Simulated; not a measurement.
**BeCo: strain energy, fitted**

BeCo, Pm-3m, a = 2.593 Å. The structure is a COD entry; whether it is the stable form wasn't checked. The program: PBE, PAW, 420 eV, Γ-centred 16×16×16 mesh on 2 atoms, Gaussian smearing 0.10 eV; collinear spin, largest moment 0.4 μB. Series: uniaxial strain along c, with a, b and atoms relaxed; x is the strain in per cent. y is the free energy over the unstrained cell, V0 = 8.715 Å³/atom.

| x (%) | y (meV/atom) |
| --- | --- |
| -3.0 | ? |
| -2.0 | 2.63 |
| -1.0 | 0.64 |
| 0.0 | 0.00 |
| 1.0 | 0.59 |
| 2.0 | 2.33 |
| 3.0 | 5.10 |

**Question.** Fit y = c2 x² + c3 x³ to the other rows, turn c2 into a modulus, and predict the missing energy.

**Answer.** Least squares on the rows shown. y = 0.6206 x² − 0.01812 x³. In eV per unit strain² c2 is 6.206; this is Young's modulus along the axis (E = ½ Y V0 ε²): 2 × 6.206 × 160.2 / (8.715) = 228 GPa. At x = -3.0 the fit asked for gives 6.07 meV/atom. The run gave 6.08 meV/atom, so the fit is 0.01 meV/atom too low, within twice the rms miss on the fitted rows (0.007 meV/atom).

Wall time of the runs with 2 atoms in the input, where recorded: PBE single point, 10 s; PBE cell relaxation (6 runs), 69 to 73 s each. They ran on one thread (processor not recorded). This isn't a like-for-like benchmark. The program was a development build.
